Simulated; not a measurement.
# ZrAl3, space group Pm-3m: a comparison of functionals at one structure

Computed with an electronic-structure code, Python API.

Script `xc.py`:
```python
# -*- coding: utf-8 -*-
"""Functional comparison for ZrAl3 (totals differ with the potentials too)."""

import dft as az
from tabulate import tabulate


def main():
    zral3 = (
        az.Lattice.of([4.08196, 0.0, 0.0], [0.0, 4.08196, 0.0], [0.0, 0.0, 4.08196])
        .atom("Zr", [0.0, 0.0, 0.0])
        .atom("Al", [0.0, 0.5, 0.5])
        .atom("Al", [0.5, 0.0, 0.5])
        .atom("Al", [0.5, 0.5, 0.0])
    )

    job = (
        zral3.calculation()
        .kpoints(5, center="gamma")
        .scf(tolerance=1e-08)
        .basis(320, xc_grid=3)
        .occupations(az.OccupationsMethod.FERMI_DIRAC, width=0.02)
        .stress()
        .band_table()
    )

    rows = []
    for value in ["pbesol", "pbe", "lda"]:
        rep = job.functional(value).run().report
        rows.append((value, rep["free_energy_ev"] / len(rep["lattice"]["sites"]), rep["n_iterations"], sum(rep["stress_gpa"][i][i] for i in range(3)) / 3, rep["gap_by_band_count_ev"], rep["n_kpoints"]))

    print(tabulate(rows, headers=["functional", "F/atom (eV)", "iterations", "P (GPa)", "gap by band count (eV)", "k-points"], floatfmt=".4f", tablefmt="github"))


if __name__ == "__main__":
    main()
```

```console
$ python xc.py
DeckWarning: basis.ecutwfc = 320 eV is below the records' recommended 420 eV, and the density's cutoff is lower with it unless basis.ecutrho_ratio is high enough to keep the records' density cutoff: compare with a run at a higher cutoff
DeckWarning: output.stress: scf.convergence.dr2_threshold = 1e-8 eV is looser than the 4e-10 eV advised for a printed stress (1e-10 eV for each atom of the cell: 4). What an SCF threshold leaves in a [...]
| functional   |   F/atom (eV) |   iterations |   P (GPa) |   gap by band count (eV) |   k-points |
|--------------|---------------|--------------|-----------|--------------------------|------------|
| pbesol       |    -1426.0379 |            6 |   -0.6069 |                  -3.6223 |         10 |
| pbe          |    -1449.5375 |            6 |    1.9947 |                  -3.6264 |         10 |
| lda          |    -1404.4982 |            6 |   -3.2123 |                  -3.5957 |         10 |
```
(Warnings from the package without file and line, shortened.)

Notes:
- The cutoff lies under the one recommended for these potentials.
- No spin polarisation was allowed.
- Under the recommended cutoff a pressure can be off by several GPa, even in sign.
- For a metal this k-point mesh is coarse: on a finer one energies can move by several to tens of meV an atom and pressures by half a GPa or more, differences at one mesh by less.
- A gap by band count of zero or less means overlapping bands, a metal, and at an odd count of electrons it is no gap at all.
- Pressure is positive in compression.
- The structure comes from a database of computed cells and needn't be a stable or known phase.
- Levels are Kohn-Sham eigenvalues on this mesh, without spin-orbit coupling.
- Total energies of different functionals can't be compared; pressures, moments and gaps at this one structure can.

(A comment or docstring line of the script was reworded after the run, the code is as it ran; lines on the test bed's own set-up are left out of the output.)

Run times: 4 timed runs behind this (inputs of 4 atoms) took 0.34 to 1.6 s of wall time each, on one thread (processor not recorded). The program was a development build.
